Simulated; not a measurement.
## Strain response of CaF₂

Level of theory: DFT r2SCAN, scalar-relativistic, plane waves, PAW. Settings: 500 eV cutoff, 4×6×4 k-mesh, Gaussian smearing of 0.02 eV, no spin polarisation.

Starting point, cell and atoms relaxed:

```
Ca F
1.0
     5.92742    0.00000    0.00000
     0.00000    3.56194    0.00000
     0.00000    0.00000    6.97124
Ca F
4 8
Direct
  0.24907 0.25000 0.88882
  0.75093 0.75000 0.11118
  0.74907 0.25000 0.61118
  0.25093 0.75000 0.38882
  0.47879 0.25000 0.16464
  0.52121 0.75000 0.83536
  0.97879 0.25000 0.33536
  0.02121 0.75000 0.66464
  0.64270 0.75000 0.42613
  0.35730 0.25000 0.57387
  0.14270 0.75000 0.07387
  0.85730 0.25000 0.92613
```

Deformation: uniaxial strain along c, with the lengths of a and b and the atoms relaxed and the angles held, all within the symmetry that the strain leaves. Energies are extrapolated to zero smearing. Gaps are generalised Kohn–Sham gaps over the whole zone.

| strain (%) | ΔE (meV/atom) | a (Å) | b (Å) | c (Å) | gap (eV) |
| --- | --- | --- | --- | --- | --- |
| -4.0 | 8.1 | 5.995 | 3.622 | 6.692 | 8.73 |
| -2.0 | 2.0 | 5.961 | 3.590 | 6.832 | 8.74 |
| +0.0 | 0.0 | 5.927 | 3.562 | 6.971 | 8.73 |
| +2.0 | 1.8 | 5.894 | 3.542 | 7.111 | 8.70 |
| +4.0 | 7.1 | 5.862 | 3.528 | 7.250 | 8.65 |

Question: What stiffness (1/V) d²E/dε² at zero strain does a cubic fit over all points give?

Answer: A cubic fit gives (1/V) d²E/dε² = 124 GPa at zero strain (Young's modulus along this axis, angles held).

Question: How does the free axis a answer a small strain?

Answer: Between the innermost points its strain is -0.28 times the applied one.

Question: How fast does the gap move with strain on either side?

Answer: -4 meV per percent on the compressed side and -14 meV per percent on the stretched side; it is direct at -2.0 %, direct at zero and direct at +2.0 %.

This form isn't the usual stable structure of the compound.

Cost: 5 runs of about 7.4 core-minutes in all, on Intel Xeon 6975P-C (Granite Rapids) (shared hosts).